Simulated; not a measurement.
## GaIr: what changed settings do

All trials start from this input:

```yaml
crystal:
  lattice:
    - [3.004, 0.0, 0.0]
    - [0.0, 3.004, 0.0]
    - [0.0, 0.0, 3.004]
  atoms:
    - { symbol: Ga, position: [0.0, 0.0, 0.0] }
    - { symbol: Ir, position: [0.5, 0.5, 0.5] }
basis:
  ecutwfc: 420
kpoints:
  mp_grid: { grid: [6, 6, 6] }
hamiltonian:
  xc: pbe
scf:
  occupations: { method: gaussian, width: 0.1 }
output:
  forces: true
  stress: true
  eigenvalues: true
```

Command:

```bash
dft run input.yaml --threads 1 --pin off --max-ram 1331MiB --backend cpu --events-out ev --progress --plain --runs-dir out
```

The run converges in 6 SCF iterations on 20 irreducible k-points: pressure 13.07 GPa, no gap.

The inputs are trials, many of them unsound on purpose. Their numbers show the effect of the settings and aren't properties of the material. Each trial's input is given as a difference from the reference's; energies are extrapolated to zero smearing where there is one, and pressure is positive in compression. Charged cells sit in a uniform background, and their pressures hang on that convention.

**Question.** Trial 1:

```diff
+total_charge: 1
 scf:
+  eigensolver: { mixed_precision: false }
+  max_iter: 56
```

What happens?

**Answer.** The run converges in 8 SCF iterations on 20 irreducible k-points: pressure 30.87 GPa (with the neutralising background of the charged cell), no gap.

**Question.** Trial 2:

```diff
 basis:
-  ecutwfc: 420
+  ecutwfc: "17 Ha"
+  xc_grid: 3
 hamiltonian:
-  xc: pbe
+  xc: blyp
 output:
+  populations: true
```

What happens?

**Answer.** The run converges in 6 SCF iterations on 20 irreducible k-points: pressure 24.80 GPa, no gap.

**Question.** Trial 3:

```diff
+total_charge: 1
 kpoints:
-  mp_grid: { grid: [6, 6, 6] }
+  mp_grid: { grid: [5, 7, 4] }
 hamiltonian:
+  dispersion: d3bjatm
```

What does the program give?

**Answer.** The run converges in 8 SCF iterations on 36 irreducible k-points: pressure 25.05 GPa (with the neutralising background of the charged cell), no gap. It warns that the mesh lowers the symmetry.

**Question.** Trial 4:

```diff
 kpoints:
-  mp_grid: { grid: [6, 6, 6] }
+  mp_grid: { grid: [2, 2, 2] }
 hamiltonian:
+  dispersion: d3bj
```

How does this run end?

**Answer.** The run converges in 8 SCF iterations on 4 irreducible k-points: pressure 17.85 GPa, no gap.

**Question.** Trial 5 (origin moved):

```diff
 crystal:
   atoms:
-    - { symbol: Ga, position: [0.0, 0.0, 0.0] }
-    - { symbol: Ir, position: [0.5, 0.5, 0.5] }
+    - { symbol: Ga, position: [0.47, 0.005, 0.074] }
+    - { symbol: Ir, position: [0.97, 0.505, 0.574], spin: 3.0 }
 basis:
+  xc_grid: 2
 kpoints:
-  mp_grid: { grid: [6, 6, 6] }
+  mp_grid: { grid: [1, 1, 5] }
 hamiltonian:
+  dispersion: d3bj
 scf:
+  lower_state_search: "off"
 output:
+  populations: true
+  dos: {}
+magnetization:
+  spin_polarized: true
```

How does this run end?

**Answer.** The run converges in 16 SCF iterations on 3 irreducible k-points: pressure 7.50 GPa, cell moment 0.00 μB. It warns that the starting moments were lost; that the mesh lowers the symmetry.

**Question.** Trial 6:

```diff
 basis:
+  ecutrho_ratio: 2.5
 scf:
+  mixing: { ndim: 4, preconditioner: kerker }
+  max_iter: 62
```

How does this run end?

**Answer.** The program refuses the input:

```text
Error: YAML parse error: error: line 11 column 18: invalid u32
```

Next try, with these keys changed back:

```diff
 basis:
-  ecutrho_ratio: 2.5
```

The run converges in 6 SCF iterations on 20 irreducible k-points: the reference's energy to 0.01 meV per atom, pressure 13.07 GPa, no gap.

Wall time of the runs with 2 atoms in the input, where recorded: PBE+D3(BJ) single point (2 runs), 1.8 to 3.9 s each; PBE single point (3 runs), 2.5 to 3.5 s each; BLYP single point, 4.7 s; PBE+D3(BJ)+ATM single point, 5.3 s. They ran on one thread (processor not recorded). This isn't a like-for-like benchmark. The program was a development build.
